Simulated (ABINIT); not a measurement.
BaSi2:

```xyz
3
Lattice="4.0620 0.0000 0.0000 -2.0310 3.5178 0.0000 0.0000 0.0000 5.4091" Properties=species:S:1:pos:R:3 pbc="T T T"
Ba    0.0000    0.0000    0.0000
Si    0.0000    2.3452    2.3571
Si    2.0310    1.1726    3.0520
```

The cell is a database's computed one.

Base run:

| Property | Result |
| --- | --- |
| Program | ABINIT 10.8.3 (patched build) |
| Functional | PBE |
| Potentials or basis | JTH PAW PBE v2.0 |
| Cutoff | 408 eV |
| k mesh | 8 × 8 × 5 |
| Occupations | fermi-dirac, width 0.05 eV |
| Spin | no spin polarisation |

Its results: band gap on the k mesh none (metal or under the smearing width); pressure 0.0 GPa; largest force 0.050 eV/Å.

The run is repeated on the same cell with these changes: functional from PBE to LDA; potentials or basis from JTH PAW PBE v2.0 to JTH PAW LDA v2.0. What comes out?

Band gap on the k mesh none (metal or under the smearing width); pressure -3.3 GPa; largest force 0.053 eV/Å.

Caveats: this set's barium file shifts pressures by 1.5 GPa and gaps by 0.1 eV against other sets; spin-orbit coupling is left out, which moves the levels of the heavy elements (some runs).

Wall-clock times with 3 atoms in the input: PBE single point, 21 s on one thread of Arm Neoverse V2; LDA band structure, 65 s on one thread of Arm Neoverse V1. Launch command: `abinit run.abi > log 2>&1`. This isn't a like-for-like benchmark. The hosts were shared with other jobs.
